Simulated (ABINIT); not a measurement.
Runs of ABINIT 10.8.3 (patched build) on CuO (Tenorite). The structure is monoclinic, space group C2/c (No. 15). The conventional cell has a = 4.684 Å, b = 3.423 Å, c = 5.129 Å, α = 90.00°, β = 99.54°, γ = 90.00°. Cu (site symmetry -1) has 4 O at 1.95 to 1.96 Å as nearest neighbours. O (site symmetry 2) is surrounded by 4 Cu at 1.95 to 1.96 Å. 

```tsv
task	level	potentials or basis	cell	k mesh	cutoff (eV)	bands in the sums	broadening (eV)	scissor shift (eV)	tensor components	gap on the mesh (eV)	pressure (GPa)	largest force (eV/Å)
single point	LDA	PseudoDojo NC SR LDA v0.4.1 standard	as given	8 × 8 × 4	1252	-	-	-	-	none	-9.7	(a)
single point	PBE	SG15 NC PBE v1.2	cell strained at random	8 × 8 × 4	1143	-	-	-	-	none	4.1	0.23
single point	PBE	PseudoDojo NC SR PBE v0.4.1 standard	as given	8 × 8 × 4	1252	-	-	-	-	none	5.5	0.29
optical spectrum	LDA	PseudoDojo NC SR LDA v0.4.1 standard	as given	12 × 12 × 6	1252	31	0.1	0	11 × 22 × 33	none	-9.7	0.48
optical spectrum	PBE	PseudoDojo NC SR PBE v0.4.1 standard	as given	12 × 12 × 6	1252	31	0.15	0	11 × 22 × 33	none	5.5	0.28
single point	PBE	PseudoDojo NC SR PBE v0.5 standard	as given	8 × 8 × 4	1143	-	-	-	-	none	4.4	0.29
```

Alike in all rows: no spin polarisation; smearing fermi-dirac 0.05 eV.

Question: Fill in the values left out.

Answer: (a) 0.49.

Caveats: the run has no spin polarisation; semilocal functionals often make such compounds metallic where correlation or magnetic order opens a gap, which also shifts bond lengths; the intraband (Drude) term is left out (some runs); spectra need much finer meshes, so this one isn't converged (some runs); independent-particle spectra lack excitons (some runs).

A gap of «none» marks a metal or a gap under the smearing width.

Run times: 6 timed runs behind this (inputs of 4 atoms) needed 67 s to 9.4 min of wall time each (median 3.8 min), on 1 to 4 threads or MPI ranks of various AMD EPYC, Arm Neoverse and Intel Xeon processors. Of these: PBE single point (3 runs), 67 s to 9 min each on 1 to 4 threads or MPI ranks; LDA single point, 1.7 min on 4 MPI ranks. Each time covers all that its run computed. The hosts were shared with other jobs.
